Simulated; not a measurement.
**Convergence of Th**

```yaml
crystal:
  lattice:
    - [0.00000, 2.54215, 2.54215]
    - [2.54215, 0.00000, 2.54215]
    - [2.54215, 2.54215, 0.00000]
  atoms:
    - { symbol: Th, position: [0.00000, 0.00000, 0.00000] }
```

The cell is COD entry 9008485, as deposited and not checked against the literature; nothing was relaxed.

No spin–orbit coupling, which matters for the heavy atoms here.

Method: DFT, PBE, all-electron LAPW, scalar-relativistic.

Settings: a Γ-centred 14×14×14 k mesh, Fermi–Dirac smearing of 0.05 eV, basis error target 1 meV/atom, no spin polarisation. One setting is then changed at a time.

| k mesh | free energy less the base's (meV/atom) | P (GPa) | cutoff chosen (eV) |
| --- | --- | --- | --- |
| 14×14×14 (base) | 0.0 | -1.28 | 130 |
| 4×4×4 | 322 | 3.89 | 130 |
| 7×7×7 | -8.0 | -2.34 | 130 |
| 10×10×10 | -2.4 | -1.36 | 130 |
| 20×20×20 | 9.6 | -1.18 | 130 |

Timing: 5 timed runs behind this needed 1.3 to 15 s of wall time each (median 3.5 s), on one thread (processor not recorded). The program was a development build.
